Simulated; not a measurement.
Input and command of a calculation (plane waves; scalar-relativistic PAW potentials unless the input names others):

```yaml
crystal:
  lattice:
    - [2.4652899579, 0.0, 0.0]
    - [-1.232644979, 2.1350037312, 0.0]
    - [0.0, 0.0, 4.0257870314]
  atoms:
    - { symbol: Cu, position: [0.3333333333, 0.6666666667, 0.25] }
    - { symbol: Cu, position: [0.6666666667, 0.3333333333, 0.75] }
basis:
  ecutwfc: 420
kpoints:
  mp_grid: { grid: [24, 24, 12] }
hamiltonian:
  xc: pbe
scf:
  occupations: { method: gaussian, width: 0.1 }
  convergence: { dr2_threshold: 1.0e-16 }
  max_iter: 80
output:
  forces: true
  eigenvalues: true
  stress: true
```

```bash
dft run input.yaml --threads 1 --pin off --max-ram 2560MiB --backend cpu --events-out ev --progress --plain --runs-dir out
```

Abridged log:
```
Basis set: ecut = 420 eV, 391 PW (Γ), exchange–correlation on 36×36×54 points (8 copies of the dense FFT grid, shifted against one another)
Bands: 23, of which v1, the nominal top of the filled ones, is band 19 counted from 1 (18 counted from 0)
Symmetry: 24 space group operations
k-points: 427 of 6912
SCF iter   1: F=—  HF=-13250.157510 eV  |F-HF|=—  |Δ(HF+E_count)|=         —  Δρ=1.50e-3  dr2=1.21e-4  ethr=1.77e-3  ⟨swp⟩=5.5  Hψ=36792  notcnv=0
SCF iter   2: F=—  HF=-13250.158021 eV  |F-HF|=—  |Δ(HF+E_count)|=   5.11e-4  Δρ=9.16e-4  dr2=5.14e-5  ethr=3.18e-7  ⟨swp⟩=3.1  Hψ=24466  notcnv=0
SCF iter   3: F=—  HF=-13250.158100 eV  |F-HF|=—  |Δ(HF+E_count)|=   7.92e-5  Δρ=2.63e-4  dr2=7.52e-6  ethr=1.35e-7  ⟨swp⟩=2.0  Hψ=14462  notcnv=0
SCF iter   4: F=—  HF=-13250.158090 eV  |F-HF|=—  |Δ(HF+E_count)|=   9.92e-6  Δρ=5.10e-5  dr2=2.75e-7  ethr=1.98e-8  ⟨swp⟩=2.0  Hψ=15688  notcnv=0
SCF iter   5: F=—  HF=-13250.158091 eV  |F-HF|=—  |Δ(HF+E_count)|=   1.38e-6  Δρ=1.43e-5  dr2=1.55e-8  ethr=7.24e-10  ⟨swp⟩=1.5  Hψ=11419  notcnv=0
SCF iter   6: F=—  HF=-13250.158091 eV  |F-HF|=—  |Δ(HF+E_count)|=   2.74e-8  Δρ=6.77e-7  dr2=3.08e-11  ethr=4.09e-11  ⟨swp⟩=2.0  Hψ=17900  notcnv=0
SCF iter   7: F=—  HF=-13250.158091 eV  |F-HF|=—  |Δ(HF+E_count)|=  6.55e-11  Δρ=8.98e-8  dr2=8.98e-13  ethr=8.09e-14 (applied; sched 1.00e-12)  ⟨swp⟩=2.0  Hψ=17885  notcnv=0
SCF iter   8: F=—  HF=-13250.158091 eV  |F-HF|=—  |Δ(HF+E_count)|=  7.28e-12  Δρ=2.21e-8  dr2=8.08e-14  ethr=2.36e-15 (applied; sched 1.00e-12)  ⟨swp⟩=2.0  Hψ=17912  notcnv=0  defer=77
SCF iter   9: F=—  HF=-13250.158091 eV  |F-HF|=—  |Δ(HF+E_count)|=  3.64e-12  Δρ=3.27e-9  dr2=1.71e-15  ethr=2.13e-16 (applied; sched 1.00e-12)  ⟨swp⟩=2.0  Hψ=17896  notcnv=0  defer=77
SCF iter  10: F=-13250.158091 eV  HF=-13250.158091 eV  |F-HF|=1.82e-12  |Δ(HF+E_count)|=    0.00e0  Δρ=8.41e-11  dr2=9.88e-19  ethr=1.00e-12  ⟨swp⟩=3.6  Hψ=28807  notcnv=0
SCF 1 converged in 10 iterations: F = -13250.158091 eV  dr2 = 9.88e-19
SCF converged after 10 iterations
Free energy (F): -13250.158091 eV
Harris-Foulkes:  -13250.158091 eV  (|F-HF|=1.82e-12)
Internal energy: -13250.155346 eV  (E = F + TS)
E sigma→0 (E₀):  -13250.156719 eV
Entropy (-TS):   -0.002745 eV (-1.373 meV/atom)
Fermi energy:    19.231105 eV
--- Forces (eV/Å), atoms counted from 1 ---
  atom   1  Cu     0.00000000     0.00000000     0.00000000
  atom   2  Cu     0.00000000     0.00000000     0.00000000
--- Stress (GPa, compression-positive) ---
       22.920692       0.000000       0.000000
        0.000000      22.920692       0.000000
        0.000000       0.000000      23.679071
  P = ⅓ Tr σ = 23.1735 GPa (231.735 kbar)
```

One setting here is needlessly strict: a threshold far tighter than needed (scf.convergence.dr2_threshold: not typed → 1e-16). It leaves the result as it was and can only cost iterations: the run converged in 10 SCF iterations (reference: 6) with an energy at zero smearing within 0.01 meV/atom of the reference's, pressure 23.17 GPa, largest force 0.000 eV/Å, no gap on the mesh. A reference run from the same start on usual settings converged with pressure 23.17 GPa, largest force 0.000 eV/Å, no gap on the mesh.

The run took 4.2 s on 1 thread of AMD EPYC 9R45 (Zen 5) (shared host), peak memory 0.48 GiB.